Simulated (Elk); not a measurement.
GaP: equation of state with PBE

**What was measured.**

“Phosphorous dimerization in GaP at high pressure”, 2017, arxiv:1709.06667 reports, for a bulk crystal of GaP: bulk modulus 87.5 ± 0.6 GPa.

GaP:

```
Ga P
1.0
     0.00000    2.72525    2.72525
     2.72525    0.00000    2.72525
     2.72525    2.72525    0.00000
Ga P
1 1
Direct
  0.00000 0.00000 0.00000
  0.75000 0.75000 0.75000
```

- Program: Elk 11.2.3 (patched build)
- Task: equation of state
- Functional: PBE
- Potentials or basis: APW+lo converged
- rgkmax: 10
- k mesh: 8 × 8 × 8
- Occupations: fermi-dirac, width 0.05 eV
- Spin: no spin polarisation
- Local orbitals added to the species files: ["P d"]
- Muffin-tin radii: P 1.99, Ga 2.17 bohr
- gmaxvr: 20
- lmaxapw: 10
- lmaxo: 8
- nrmtscf: 1.5
- nxlo: 2
- lorbcnd: yes
- nempty: 8
- epspot: 1e-06
- epsengy: 1e-05
- maxscl: 120
- tforce: yes

```
Equilibrium volume                      : 20.87 Å³/atom
Bulk modulus                            : 77 GPa
Pressure derivative of the bulk modulus : 4.5
```

Energy against volume, from the lowest point:
```
volume (Å³/atom)  energy (meV/atom)
          19.026              45.72
          19.431              26.62
          19.836              13.03
          20.240               4.39
          20.645               0.19
          21.050               0.00
          21.455               3.39
```

All runs of the series together: 9.4 min on 4 threads of Arm Neoverse V2, with other jobs on the host.

Measured bulk modulus of GaP: 87.5 GPa (“Phosphorous dimerization in GaP at high pressure”, 2017, arxiv:1709.06667). This calculation gives 77 GPa (-12.2 %). The fit is for a static lattice scaled at fixed shape and fixed fractional positions.

PBE usually gives volumes a little too large and moduli too small.
